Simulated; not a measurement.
ScIn₃: eigenvalues along the path

```
CELL_PARAMETERS angstrom
4.46000 0.00000 0.00000
0.00000 4.46000 0.00000
0.00000 0.00000 4.46000
ATOMIC_POSITIONS crystal
Sc 0.00000 0.00000 0.00000
In 0.00000 0.50000 0.50000
In 0.50000 0.00000 0.50000
In 0.50000 0.50000 0.00000
```

Atom numbers follow the list: Sc1, In2, In3, In4.

The cell is COD entry 1539387, as deposited and not checked against the literature; nothing was relaxed.

No spin–orbit coupling, which matters for the heavy atoms here.

Computed with DFT, PBE, all-electron LAPW, scalar-relativistic.

The runs use a Γ-centred 8×8×8 k mesh, Fermi–Dirac smearing of 0.08 eV, basis error target 1 meV/atom, no spin polarisation.

Path points, in fractions of the reciprocal vectors: Γ (0.000, 0.000, 0.000), X (0.000, 0.500, 0.000), M (0.500, 0.500, 0.000), R (0.500, 0.500, 0.500). Levels in eV from the Fermi level; bands 17 to 43, counted from the lowest band of the run. The gap is zero.

```
# k(1/Å) point b17 b18 b19 b20 b21 b22 b23 b24 b25 b26 b27 b28 b29 b30 b31 b32 b33 b34 b35 b36 b37 b38 b39 b40 b41 b42 b43
0.000 Γ -15.10 -15.08 -15.08 -15.08 -14.84 -14.84 -14.63 -14.63 -14.63 -14.52 -14.52 -14.34 -14.30 -14.30 -14.30 -9.97 -2.58 -2.58 -1.99 -1.99 -1.99 1.34 1.34 1.34 2.45 2.85 2.85
0.050 - -15.10 -15.08 -15.08 -15.08 -14.84 -14.84 -14.63 -14.63 -14.63 -14.52 -14.52 -14.34 -14.31 -14.31 -14.30 -9.96 -2.80 -2.57 -1.99 -1.99 -1.79 1.33 1.33 1.34 2.48 2.78 2.87
0.101 - -15.10 -15.08 -15.07 -15.07 -14.84 -14.84 -14.63 -14.63 -14.63 -14.53 -14.52 -14.34 -14.31 -14.31 -14.30 -9.93 -3.19 -2.55 -1.97 -1.97 -1.47 1.31 1.31 1.34 2.57 2.59 2.93
0.151 - -15.09 -15.08 -15.06 -15.06 -14.84 -14.83 -14.63 -14.63 -14.63 -14.53 -14.52 -14.35 -14.33 -14.33 -14.30 -9.88 -3.61 -2.51 -1.93 -1.93 -1.14 1.28 1.28 1.34 2.33 2.65 3.09
0.201 - -15.08 -15.07 -15.05 -15.05 -14.84 -14.82 -14.64 -14.63 -14.63 -14.54 -14.52 -14.35 -14.34 -14.34 -14.30 -9.80 -4.04 -2.45 -1.89 -1.89 -0.84 1.24 1.24 1.34 2.03 2.70 3.37
0.252 - -15.07 -15.06 -15.03 -15.03 -14.83 -14.81 -14.64 -14.63 -14.63 -14.55 -14.52 -14.37 -14.37 -14.36 -14.30 -9.71 -4.46 -2.38 -1.84 -1.84 -0.57 1.20 1.20 1.34 1.71 2.72 3.75
0.302 - -15.07 -15.05 -15.01 -15.01 -14.83 -14.79 -14.64 -14.63 -14.63 -14.57 -14.52 -14.39 -14.39 -14.38 -14.30 -9.60 -4.89 -2.29 -1.79 -1.79 -0.31 1.17 1.17 1.34 1.38 2.73 4.18
0.352 - -15.06 -15.03 -14.99 -14.99 -14.82 -14.77 -14.65 -14.63 -14.63 -14.58 -14.52 -14.42 -14.42 -14.39 -14.30 -9.46 -5.30 -2.19 -1.73 -1.73 -0.07 1.05 1.14 1.14 1.35 2.74 4.18
0.403 - -15.06 -15.01 -14.96 -14.96 -14.82 -14.76 -14.65 -14.63 -14.63 -14.60 -14.52 -14.46 -14.46 -14.41 -14.30 -9.31 -5.69 -2.06 -1.67 -1.67 0.16 0.72 1.13 1.13 1.35 2.73 3.97
0.453 - -15.05 -14.99 -14.93 -14.93 -14.81 -14.74 -14.66 -14.63 -14.63 -14.62 -14.52 -14.49 -14.49 -14.42 -14.30 -9.14 -6.07 -1.93 -1.61 -1.61 0.39 0.41 1.13 1.13 1.35 2.71 3.75
0.503 - -15.05 -14.97 -14.89 -14.89 -14.81 -14.72 -14.66 -14.64 -14.64 -14.64 -14.52 -14.52 -14.52 -14.44 -14.30 -8.95 -6.43 -1.77 -1.56 -1.56 0.10 0.61 1.14 1.14 1.35 2.67 3.54
0.553 - -15.04 -14.95 -14.86 -14.86 -14.80 -14.70 -14.67 -14.66 -14.65 -14.65 -14.55 -14.55 -14.52 -14.45 -14.30 -8.76 -6.77 -1.59 -1.51 -1.51 -0.19 0.83 1.17 1.17 1.35 2.59 3.36
0.604 - -15.04 -14.93 -14.82 -14.82 -14.79 -14.68 -14.68 -14.67 -14.67 -14.67 -14.57 -14.57 -14.53 -14.46 -14.30 -8.56 -7.07 -1.48 -1.48 -1.40 -0.46 1.02 1.20 1.20 1.35 2.49 3.21
0.654 - -15.04 -14.92 -14.79 -14.79 -14.79 -14.69 -14.69 -14.69 -14.67 -14.67 -14.58 -14.58 -14.53 -14.47 -14.30 -8.38 -7.30 -1.46 -1.46 -1.19 -0.72 1.18 1.22 1.22 1.35 2.38 3.11
0.704 X -15.04 -14.92 -14.79 -14.78 -14.78 -14.70 -14.70 -14.69 -14.67 -14.67 -14.58 -14.58 -14.53 -14.47 -14.30 -8.31 -7.39 -1.46 -1.46 -0.99 -0.95 1.23 1.23 1.24 1.35 2.33 3.08
0.755 - -15.04 -14.92 -14.79 -14.78 -14.78 -14.70 -14.70 -14.69 -14.67 -14.67 -14.58 -14.58 -14.53 -14.47 -14.31 -8.30 -7.38 -1.68 -1.45 -0.98 -0.77 1.06 1.10 1.32 1.53 2.27 3.07
0.805 - -15.03 -14.91 -14.79 -14.79 -14.78 -14.70 -14.70 -14.69 -14.67 -14.67 -14.58 -14.58 -14.53 -14.47 -14.31 -8.27 -7.35 -2.05 -1.42 -1.06 -0.44 0.86 0.94 1.37 1.77 2.14 3.05
0.855 - -15.02 -14.91 -14.80 -14.79 -14.78 -14.70 -14.70 -14.69 -14.67 -14.66 -14.58 -14.57 -14.54 -14.47 -14.32 -8.22 -7.29 -2.45 -1.37 -1.22 -0.11 0.67 0.80 1.40 2.01 2.02 3.02
0.906 - -15.01 -14.90 -14.81 -14.78 -14.78 -14.70 -14.70 -14.69 -14.68 -14.66 -14.57 -14.57 -14.54 -14.47 -14.34 -8.16 -7.22 -2.85 -1.44 -1.31 0.21 0.49 0.71 1.43 1.89 2.29 2.97
0.956 - -15.00 -14.90 -14.82 -14.78 -14.78 -14.70 -14.69 -14.68 -14.68 -14.66 -14.57 -14.56 -14.55 -14.47 -14.36 -8.07 -7.12 -3.25 -1.72 -1.23 0.33 0.49 0.68 1.45 1.79 2.56 2.90
1.006 - -14.98 -14.89 -14.83 -14.78 -14.78 -14.70 -14.69 -14.68 -14.68 -14.67 -14.57 -14.56 -14.55 -14.47 -14.38 -7.97 -7.00 -3.63 -2.04 -1.13 0.18 0.71 0.75 1.48 1.72 2.81 2.84
1.057 - -14.96 -14.89 -14.84 -14.78 -14.77 -14.70 -14.69 -14.68 -14.68 -14.67 -14.57 -14.56 -14.54 -14.47 -14.41 -7.85 -6.87 -4.01 -2.38 -1.02 0.05 0.78 0.95 1.50 1.71 2.71 3.14
1.107 - -14.94 -14.88 -14.85 -14.78 -14.77 -14.70 -14.69 -14.68 -14.67 -14.67 -14.58 -14.56 -14.53 -14.48 -14.44 -7.71 -6.72 -4.38 -2.72 -0.91 -0.07 0.88 1.08 1.53 1.77 2.59 3.44
1.157 - -14.91 -14.88 -14.86 -14.77 -14.77 -14.70 -14.69 -14.68 -14.67 -14.66 -14.59 -14.56 -14.52 -14.48 -14.47 -7.56 -6.56 -4.73 -3.05 -0.79 -0.17 1.00 1.13 1.55 1.91 2.47 3.68
1.208 - -14.89 -14.88 -14.87 -14.77 -14.76 -14.70 -14.69 -14.68 -14.66 -14.65 -14.60 -14.55 -14.51 -14.50 -14.48 -7.39 -6.39 -5.06 -3.36 -0.67 -0.25 1.14 1.14 1.57 2.11 2.34 3.48
1.258 - -14.88 -14.88 -14.86 -14.77 -14.74 -14.70 -14.70 -14.68 -14.66 -14.64 -14.61 -14.55 -14.52 -14.51 -14.49 -7.21 -6.22 -5.36 -3.65 -0.56 -0.31 1.13 1.28 1.59 2.22 2.34 3.28
1.308 - -14.88 -14.88 -14.84 -14.77 -14.73 -14.70 -14.70 -14.69 -14.66 -14.65 -14.61 -14.55 -14.55 -14.50 -14.49 -7.03 -6.07 -5.63 -3.88 -0.47 -0.35 1.12 1.42 1.60 2.12 2.58 3.11
1.358 - -14.88 -14.88 -14.83 -14.77 -14.72 -14.70 -14.70 -14.69 -14.66 -14.65 -14.61 -14.56 -14.55 -14.50 -14.50 -6.88 -5.96 -5.83 -4.04 -0.41 -0.38 1.11 1.52 1.61 2.05 2.80 2.98
1.409 M -14.88 -14.88 -14.82 -14.77 -14.72 -14.70 -14.70 -14.69 -14.66 -14.66 -14.61 -14.57 -14.55 -14.50 -14.50 -6.82 -5.92 -5.92 -4.10 -0.39 -0.39 1.11 1.55 1.62 2.03 2.93 2.93
1.480 - -14.89 -14.88 -14.83 -14.77 -14.73 -14.71 -14.69 -14.69 -14.66 -14.65 -14.61 -14.56 -14.55 -14.50 -14.49 -6.95 -5.90 -5.85 -3.98 -0.43 -0.37 1.11 1.49 1.60 2.08 2.77 2.96
1.551 - -14.89 -14.86 -14.86 -14.77 -14.75 -14.74 -14.68 -14.66 -14.66 -14.64 -14.62 -14.55 -14.53 -14.51 -14.48 -7.25 -5.85 -5.71 -3.67 -0.54 -0.33 1.04 1.39 1.56 2.20 2.60 3.02
1.622 - -14.91 -14.89 -14.84 -14.78 -14.77 -14.76 -14.68 -14.66 -14.63 -14.62 -14.62 -14.56 -14.53 -14.50 -14.47 -7.61 -5.76 -5.54 -3.21 -0.69 -0.25 0.78 1.45 1.50 2.35 2.49 3.12
1.693 - -14.92 -14.92 -14.82 -14.81 -14.80 -14.75 -14.68 -14.66 -14.63 -14.61 -14.58 -14.57 -14.55 -14.47 -14.45 -7.98 -5.64 -5.35 -2.68 -0.87 -0.14 0.44 1.42 1.60 2.43 2.46 3.21
1.765 - -14.95 -14.94 -14.86 -14.84 -14.79 -14.73 -14.68 -14.66 -14.63 -14.59 -14.57 -14.55 -14.54 -14.44 -14.43 -8.33 -5.48 -5.13 -2.11 -1.05 0.00 0.10 1.33 1.79 2.42 2.45 3.27
1.836 - -14.97 -14.97 -14.90 -14.87 -14.79 -14.72 -14.70 -14.64 -14.63 -14.58 -14.57 -14.55 -14.50 -14.41 -14.41 -8.66 -5.28 -4.88 -1.55 -1.23 -0.20 0.16 1.20 1.96 2.32 2.51 3.25
1.907 - -15.00 -14.99 -14.94 -14.91 -14.79 -14.72 -14.70 -14.63 -14.61 -14.59 -14.55 -14.53 -14.46 -14.39 -14.39 -8.96 -5.04 -4.60 -1.39 -1.08 -0.37 0.33 1.01 2.05 2.14 2.75 3.14
1.978 - -15.02 -15.01 -14.97 -14.95 -14.80 -14.75 -14.68 -14.63 -14.60 -14.59 -14.54 -14.49 -14.42 -14.38 -14.37 -9.23 -4.77 -4.29 -1.54 -1.01 -0.14 0.52 0.73 1.95 2.08 2.98 3.10
2.049 - -15.04 -15.04 -15.01 -14.98 -14.81 -14.78 -14.67 -14.63 -14.61 -14.57 -14.54 -14.45 -14.39 -14.36 -14.35 -9.45 -4.46 -3.96 -1.68 -1.19 0.32 0.34 0.72 1.77 2.11 2.85 3.43
2.120 - -15.06 -15.05 -15.03 -15.02 -14.82 -14.80 -14.66 -14.63 -14.61 -14.55 -14.53 -14.40 -14.36 -14.35 -14.33 -9.64 -4.10 -3.61 -1.79 -1.39 -0.13 0.75 0.90 1.62 2.17 2.78 3.40
2.191 - -15.08 -15.07 -15.05 -15.04 -14.83 -14.82 -14.64 -14.63 -14.62 -14.54 -14.53 -14.37 -14.34 -14.33 -14.32 -9.78 -3.72 -3.28 -1.88 -1.57 -0.64 1.07 1.08 1.50 2.31 2.78 3.06
2.263 - -15.09 -15.07 -15.07 -15.07 -14.84 -14.83 -14.64 -14.63 -14.62 -14.53 -14.52 -14.35 -14.32 -14.32 -14.31 -9.89 -3.30 -2.96 -1.94 -1.75 -1.18 1.22 1.25 1.41 2.53 2.75 2.80
2.334 - -15.10 -15.08 -15.08 -15.08 -14.84 -14.84 -14.63 -14.63 -14.63 -14.52 -14.52 -14.34 -14.31 -14.31 -14.30 -9.95 -2.87 -2.70 -1.98 -1.91 -1.68 1.31 1.32 1.36 2.52 2.76 2.84
2.405 Γ -15.10 -15.08 -15.08 -15.08 -14.84 -14.84 -14.63 -14.63 -14.63 -14.52 -14.52 -14.34 -14.30 -14.30 -14.30 -9.97 -2.58 -2.58 -1.99 -1.99 -1.99 1.34 1.34 1.34 2.45 2.85 2.85
2.492 - -15.10 -15.08 -15.08 -15.08 -14.84 -14.84 -14.63 -14.63 -14.63 -14.52 -14.52 -14.34 -14.31 -14.31 -14.31 -9.94 -2.86 -2.86 -2.07 -1.68 -1.68 1.30 1.30 1.37 2.56 2.77 2.77
2.579 - -15.09 -15.07 -15.06 -15.06 -14.83 -14.83 -14.64 -14.62 -14.62 -14.53 -14.53 -14.35 -14.33 -14.33 -14.31 -9.85 -3.27 -3.27 -2.27 -1.15 -1.15 1.17 1.17 1.44 2.61 2.61 2.88
2.666 - -15.07 -15.04 -15.04 -15.04 -14.82 -14.82 -14.66 -14.62 -14.62 -14.54 -14.54 -14.38 -14.36 -14.36 -14.32 -9.69 -3.65 -3.65 -2.53 -0.62 -0.62 0.95 0.95 1.51 2.47 2.47 3.38
2.754 - -15.06 -15.01 -15.01 -15.00 -14.80 -14.80 -14.68 -14.61 -14.61 -14.55 -14.55 -14.42 -14.39 -14.39 -14.32 -9.47 -3.98 -3.98 -2.81 -0.20 -0.20 0.76 0.76 1.56 2.41 2.41 3.88
2.841 - -15.04 -14.98 -14.98 -14.96 -14.77 -14.77 -14.70 -14.61 -14.61 -14.56 -14.56 -14.47 -14.43 -14.43 -14.32 -9.20 -4.26 -4.26 -3.08 -0.23 -0.23 0.92 0.92 1.59 2.41 2.41 3.09
2.928 - -15.03 -14.95 -14.95 -14.91 -14.74 -14.74 -14.73 -14.61 -14.61 -14.57 -14.57 -14.53 -14.47 -14.47 -14.33 -8.86 -4.49 -4.49 -3.30 -0.59 -0.59 1.27 1.27 1.49 2.37 2.46 2.46
3.015 - -15.01 -14.92 -14.92 -14.85 -14.76 -14.73 -14.73 -14.62 -14.62 -14.58 -14.57 -14.57 -14.50 -14.50 -14.33 -8.47 -4.67 -4.67 -3.47 -1.02 -1.02 0.99 1.55 1.55 2.07 2.52 2.52
3.102 - -14.99 -14.90 -14.90 -14.82 -14.78 -14.75 -14.75 -14.64 -14.61 -14.61 -14.56 -14.56 -14.50 -14.50 -14.33 -8.02 -4.80 -4.80 -3.58 -1.45 -1.45 0.24 1.71 1.71 2.04 2.58 2.58
3.189 - -14.98 -14.89 -14.89 -14.84 -14.78 -14.78 -14.74 -14.69 -14.60 -14.60 -14.57 -14.57 -14.48 -14.48 -14.34 -7.53 -4.88 -4.88 -3.64 -1.87 -1.87 -0.54 1.80 1.80 2.05 2.62 2.62
3.276 - -14.97 -14.89 -14.89 -14.87 -14.81 -14.81 -14.74 -14.70 -14.59 -14.59 -14.57 -14.57 -14.44 -14.44 -14.34 -6.99 -4.92 -4.92 -3.65 -2.24 -2.24 -1.29 1.84 1.84 2.03 2.66 2.66
3.364 - -14.96 -14.90 -14.90 -14.89 -14.82 -14.82 -14.78 -14.66 -14.60 -14.60 -14.57 -14.57 -14.40 -14.40 -14.34 -6.42 -4.93 -4.93 -3.64 -2.56 -2.56 -1.99 1.85 1.85 1.91 2.70 2.70
3.451 - -14.95 -14.92 -14.92 -14.91 -14.83 -14.83 -14.81 -14.63 -14.60 -14.60 -14.56 -14.56 -14.37 -14.37 -14.34 -5.83 -4.92 -4.92 -3.69 -2.81 -2.81 -2.59 1.67 1.85 1.85 2.74 2.74
3.538 - -14.94 -14.94 -14.94 -14.92 -14.83 -14.83 -14.82 -14.61 -14.61 -14.61 -14.56 -14.56 -14.35 -14.35 -14.34 -5.25 -4.91 -4.91 -3.92 -2.97 -2.97 -2.94 1.43 1.85 1.85 2.76 2.76
3.625 R -14.94 -14.94 -14.94 -14.93 -14.83 -14.83 -14.83 -14.61 -14.61 -14.61 -14.56 -14.56 -14.34 -14.34 -14.34 -4.90 -4.90 -4.90 -4.19 -3.03 -3.03 -3.03 1.34 1.85 1.85 2.77 2.77
3.696 - -14.94 -14.94 -14.94 -14.92 -14.83 -14.83 -14.83 -14.61 -14.61 -14.61 -14.56 -14.56 -14.35 -14.35 -14.34 -5.14 -4.95 -4.88 -3.97 -3.01 -3.00 -2.95 1.40 1.85 1.85 2.76 2.77
3.767 - -14.94 -14.93 -14.93 -14.92 -14.83 -14.83 -14.81 -14.62 -14.61 -14.60 -14.56 -14.56 -14.36 -14.36 -14.35 -5.56 -5.09 -4.83 -3.67 -2.96 -2.93 -2.67 1.56 1.85 1.86 2.73 2.79
3.838 - -14.94 -14.93 -14.91 -14.90 -14.83 -14.82 -14.79 -14.64 -14.61 -14.60 -14.57 -14.56 -14.39 -14.37 -14.35 -5.98 -5.30 -4.74 -3.44 -2.88 -2.80 -2.22 1.70 1.88 1.93 2.68 2.86
3.910 - -14.94 -14.91 -14.88 -14.88 -14.83 -14.82 -14.76 -14.66 -14.61 -14.59 -14.58 -14.56 -14.42 -14.39 -14.35 -6.38 -5.56 -4.62 -3.25 -2.77 -2.63 -1.66 1.70 1.90 2.07 2.61 2.94
3.981 - -14.95 -14.90 -14.86 -14.86 -14.84 -14.82 -14.73 -14.68 -14.62 -14.59 -14.58 -14.57 -14.46 -14.41 -14.36 -6.75 -5.83 -4.46 -3.06 -2.63 -2.40 -1.06 1.66 1.92 2.14 2.51 3.06
4.052 - -14.95 -14.89 -14.84 -14.84 -14.83 -14.81 -14.71 -14.69 -14.62 -14.60 -14.57 -14.56 -14.50 -14.43 -14.36 -7.08 -6.12 -4.27 -2.86 -2.46 -2.13 -0.45 1.61 1.93 2.13 2.37 3.24
4.123 - -14.96 -14.87 -14.85 -14.81 -14.81 -14.80 -14.73 -14.64 -14.63 -14.61 -14.57 -14.55 -14.55 -14.46 -14.37 -7.37 -6.39 -4.03 -2.65 -2.26 -1.82 0.12 1.55 1.92 2.08 2.17 3.50
4.194 - -14.97 -14.86 -14.85 -14.80 -14.79 -14.77 -14.75 -14.64 -14.63 -14.61 -14.58 -14.58 -14.53 -14.49 -14.37 -7.62 -6.64 -3.76 -2.42 -2.05 -1.45 0.64 1.48 1.88 1.90 2.03 3.84
4.265 - -14.98 -14.87 -14.84 -14.80 -14.77 -14.77 -14.74 -14.65 -14.64 -14.62 -14.58 -14.58 -14.51 -14.50 -14.37 -7.83 -6.86 -3.44 -2.19 -1.82 -1.05 1.07 1.42 1.52 1.80 1.97 3.85
4.337 - -15.00 -14.89 -14.82 -14.79 -14.78 -14.75 -14.72 -14.66 -14.65 -14.65 -14.58 -14.56 -14.53 -14.48 -14.36 -8.00 -7.05 -3.09 -1.96 -1.58 -0.60 1.04 1.37 1.43 1.68 1.91 3.52
4.408 - -15.01 -14.90 -14.80 -14.78 -14.78 -14.73 -14.70 -14.67 -14.67 -14.66 -14.58 -14.55 -14.55 -14.47 -14.34 -8.14 -7.20 -2.69 -1.76 -1.35 -0.12 0.50 1.32 1.54 1.73 1.84 3.30
4.479 - -15.03 -14.91 -14.79 -14.79 -14.78 -14.71 -14.69 -14.69 -14.67 -14.66 -14.58 -14.57 -14.54 -14.47 -14.32 -8.23 -7.31 -2.25 -1.60 -1.15 -0.07 0.37 1.28 1.39 1.75 1.99 3.17
4.550 - -15.04 -14.92 -14.79 -14.78 -14.78 -14.70 -14.70 -14.69 -14.67 -14.67 -14.58 -14.58 -14.53 -14.47 -14.31 -8.29 -7.37 -1.79 -1.49 -1.00 -0.62 0.85 1.26 1.27 1.58 2.22 3.10
4.621 X -15.04 -14.92 -14.79 -14.78 -14.78 -14.70 -14.70 -14.69 -14.67 -14.67 -14.58 -14.58 -14.53 -14.47 -14.30 -8.31 -7.39 -1.46 -1.46 -0.99 -0.95 1.23 1.23 1.24 1.35 2.33 3.08
5.617 R -14.94 -14.94 -14.94 -14.93 -14.83 -14.83 -14.83 -14.61 -14.61 -14.61 -14.56 -14.56 -14.34 -14.34 -14.34 -4.90 -4.90 -4.90 -4.19 -3.03 -3.03 -3.03 1.34 1.85 1.85 2.77 2.77
5.668 - -14.94 -14.94 -14.94 -14.93 -14.83 -14.83 -14.83 -14.61 -14.61 -14.61 -14.56 -14.56 -14.35 -14.34 -14.34 -5.01 -4.92 -4.92 -4.06 -3.05 -2.99 -2.99 1.37 1.85 1.85 2.77 2.77
5.718 - -14.94 -14.94 -14.94 -14.92 -14.83 -14.83 -14.82 -14.61 -14.61 -14.61 -14.56 -14.56 -14.35 -14.35 -14.35 -5.22 -4.99 -4.99 -3.78 -3.10 -2.88 -2.88 1.46 1.84 1.87 2.76 2.77
5.768 - -14.93 -14.93 -14.93 -14.92 -14.83 -14.83 -14.82 -14.62 -14.61 -14.61 -14.57 -14.56 -14.36 -14.36 -14.36 -5.46 -5.09 -5.09 -3.44 -3.19 -2.71 -2.71 1.56 1.82 1.93 2.76 2.78
5.819 - -14.93 -14.93 -14.93 -14.91 -14.82 -14.82 -14.81 -14.62 -14.61 -14.61 -14.57 -14.56 -14.37 -14.37 -14.37 -5.68 -5.20 -5.20 -3.29 -3.08 -2.49 -2.49 1.63 1.80 2.09 2.75 2.78
5.869 - -14.92 -14.92 -14.92 -14.90 -14.82 -14.82 -14.79 -14.63 -14.61 -14.61 -14.58 -14.56 -14.38 -14.38 -14.38 -5.89 -5.32 -5.32 -3.41 -2.68 -2.25 -2.25 1.65 1.78 2.34 2.74 2.79
5.919 - -14.91 -14.91 -14.91 -14.88 -14.81 -14.81 -14.78 -14.64 -14.61 -14.61 -14.59 -14.55 -14.40 -14.39 -14.39 -6.08 -5.43 -5.43 -3.53 -2.27 -1.99 -1.99 1.65 1.76 2.65 2.73 2.80
5.970 - -14.90 -14.90 -14.90 -14.87 -14.80 -14.80 -14.76 -14.65 -14.62 -14.62 -14.60 -14.55 -14.42 -14.41 -14.41 -6.25 -5.54 -5.54 -3.64 -1.84 -1.72 -1.72 1.64 1.73 2.71 2.81 2.81
6.020 - -14.90 -14.90 -14.88 -14.85 -14.79 -14.79 -14.74 -14.66 -14.62 -14.62 -14.61 -14.55 -14.44 -14.43 -14.43 -6.40 -5.64 -5.64 -3.75 -1.44 -1.44 -1.39 1.62 1.71 2.69 2.82 2.82
6.070 - -14.89 -14.89 -14.87 -14.84 -14.78 -14.78 -14.72 -14.67 -14.63 -14.62 -14.62 -14.55 -14.46 -14.44 -14.44 -6.53 -5.72 -5.72 -3.85 -1.17 -1.17 -0.93 1.60 1.68 2.66 2.84 2.84
6.120 - -14.89 -14.89 -14.86 -14.82 -14.76 -14.76 -14.70 -14.69 -14.64 -14.63 -14.63 -14.55 -14.48 -14.46 -14.46 -6.63 -5.79 -5.79 -3.94 -0.93 -0.93 -0.46 1.59 1.66 2.61 2.86 2.86
6.171 - -14.89 -14.89 -14.85 -14.80 -14.74 -14.74 -14.70 -14.67 -14.66 -14.63 -14.63 -14.55 -14.51 -14.48 -14.48 -6.71 -5.85 -5.85 -4.01 -0.71 -0.71 0.02 1.57 1.64 2.53 2.89 2.89
6.221 - -14.88 -14.88 -14.83 -14.79 -14.72 -14.72 -14.71 -14.67 -14.65 -14.64 -14.64 -14.55 -14.53 -14.49 -14.49 -6.77 -5.89 -5.89 -4.06 -0.54 -0.54 0.49 1.56 1.63 2.39 2.91 2.91
6.271 - -14.88 -14.88 -14.83 -14.78 -14.71 -14.71 -14.71 -14.68 -14.65 -14.65 -14.62 -14.56 -14.55 -14.50 -14.50 -6.81 -5.91 -5.91 -4.09 -0.43 -0.43 0.90 1.55 1.62 2.17 2.93 2.93
6.322 M -14.88 -14.88 -14.82 -14.77 -14.72 -14.70 -14.70 -14.69 -14.66 -14.66 -14.61 -14.57 -14.55 -14.50 -14.50 -6.82 -5.92 -5.92 -4.10 -0.39 -0.39 1.11 1.55 1.62 2.03 2.93 2.93
```

The run behind this (4 atoms in its input) took 53 s on one thread of Arm Neoverse V2, with a peak memory of 0.47 GiB. Launch command: `dft run input.yaml --threads 1 --pin off --max-ram 4096MiB --backend cpu --events-out ev --progress --plain --runs-dir out`. The host was shared, and the program was a development build.
